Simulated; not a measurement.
Input and command of a calculation (plane waves; scalar-relativistic PAW potentials unless the input names others):

```yaml
crystal:
  lattice:
    - [3.2157737866, 0.0, 0.0]
    - [-1.6078868933, 2.784941792, 0.0]
    - [0.0, 0.0, 34.3894370438]
  atoms:
    - { symbol: Hf, position: [0.0, 0.0, 0.0167575518] }
    - { symbol: "N", position: [0.0, 0.0, 0.1314985239] }
    - { symbol: Hf, position: [0.3333333333, 0.6666666667, 0.0919897609] }
    - { symbol: "N", position: [0.6666666667, 0.3333333333, 0.0560999437] }
    - { symbol: Hf, position: [0.6666666667, 0.3333333333, 0.1700445571] }
    - { symbol: "N", position: [0.3333333333, 0.6666666667, 0.2074620333] }
    - { symbol: Hf, position: [1.0, 0.0, 0.2455872415] }
    - { symbol: "N", position: [1.0, 0.0, 0.3577005065] }
    - { symbol: Hf, position: [0.3333333333, 0.6666666667, 0.3227861801] }
    - { symbol: "N", position: [0.6666666667, 0.3333333333, 0.2848364601] }
    - { symbol: Hf, position: [0.6666666667, 0.3333333333, 0.4062534822] }
    - { symbol: "N", position: [0.3333333333, 0.6666666667, 0.428935842] }
    - { symbol: Hf, position: [0.0, 0.0, 0.8656413636] }
    - { symbol: "N", position: [0.3333333333, 0.6666666667, 0.9028857244] }
    - { symbol: Hf, position: [0.6666666667, 0.3333333333, 0.9414647473] }
    - { symbol: "N", position: [0.6666666667, 0.3333333333, 0.8269319831] }
    - { symbol: Hf, position: [0.3333333333, 0.6666666667, 0.7884697927] }
    - { symbol: "N", position: [1.0, 0.0, 0.7509034157] }
    - { symbol: Hf, position: [1.0, 0.0, 0.6355670359] }
    - { symbol: "N", position: [0.3333333333, 0.6666666667, 0.6735084519] }
    - { symbol: Hf, position: [0.6666666667, 0.3333333333, 0.7125376115] }
    - { symbol: "N", position: [0.6666666667, 0.3333333333, 0.6006374126] }
    - { symbol: Hf, position: [0.3333333333, 0.6666666667, 0.5520846718] }
    - { symbol: "N", position: [1.0, 0.0, 0.5294157066] }
basis:
  ecutwfc: "30 meV"
kpoints:
  mp_grid: { grid: [12, 12, 1] }
hamiltonian:
  xc: pbe
scf:
  occupations: { method: gaussian, width: 0.1 }
  max_iter: 100
output:
  forces: true
  eigenvalues: true
  stress: true
```

```bash
dft run input.yaml --threads 2 --pin off --max-ram 5120MiB --backend cpu --events-out ev --progress --plain --runs-dir out
```

Problem. What is wrong with this input?

Solution. The program refuses it, because of a cutoff in the wrong unit (basis.ecutwfc: 420 → "30 meV"). With the sound run's settings it is accepted.

Abridged log:
```
Error: inconsistent input (basis.ecutwfc, kpoints): the smallest per-k basis holds n_pw = 0 plane waves (k-point 1, counted from 0 among those solved) but the deck needs at least 187 band(s) per channel, and no run solves more bands than the smallest per-k basis has plane waves; raise basis.ecutwfc until the smallest per-k basis, which caps the automatic band count, holds at least 187 plane waves
```